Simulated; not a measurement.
**YbNi2: the effect of functional**

Crystal: YbNi2.

```
Yb Ni
1.0
     0.00000    3.54950    3.54950
     3.54950    0.00000    3.54950
     3.54950    3.54950    0.00000
Yb Ni
2 4
Direct
  0.75000 0.75000 0.75000
  0.50000 0.50000 0.50000
  0.12500 0.62500 0.12500
  0.12500 0.12500 0.62500
  0.62500 0.12500 0.12500
  0.12500 0.12500 0.12500
```

Alike in all runs:

| Property | Result |
| --- | --- |
| Program | unnamed code |
| Task | band structure |
| Potentials or basis | built-in PAW |
| k mesh | 7 × 7 × 7 |
| Occupations | fermi-dirac, width 0.05 eV |
| Spin | collinear spin, ferromagnetic start |
| Starting moments | [1.0, 1.0, 1.0, 1.0, 1.0, 1.0] μB |

Task: One run gave: pressure -2.3 GPa; moment 1.26 μB. Which functional did it use?
A. LDA
B. r2SCAN
C. PBEsol

Result: B.

```tsv
functional	cutoff	pressure (GPa)	moment (μB)
LDA	420 eV	-9.8	0.00
PBEsol	420 eV	-4.7	0.00
r2SCAN	500 eV	-2.3	1.26
```

Caveats: the PAW data sets come from PBE, with cores solved anew for the run's functional, which leaves a small shift of forces and pressure; the magnetic or orbital state may not be the lowest (some runs).

Not every run made on this cell is shown here.

Wall time of the runs with 6 atoms in the input: PBEsol band structure, 62 s; LDA band structure, 75 s; r2SCAN band structure, 2.2 min. They ran on 2 threads of Arm Neoverse V2. Each time covers all that its run computed. The hosts were shared with other jobs. The program was a development build.
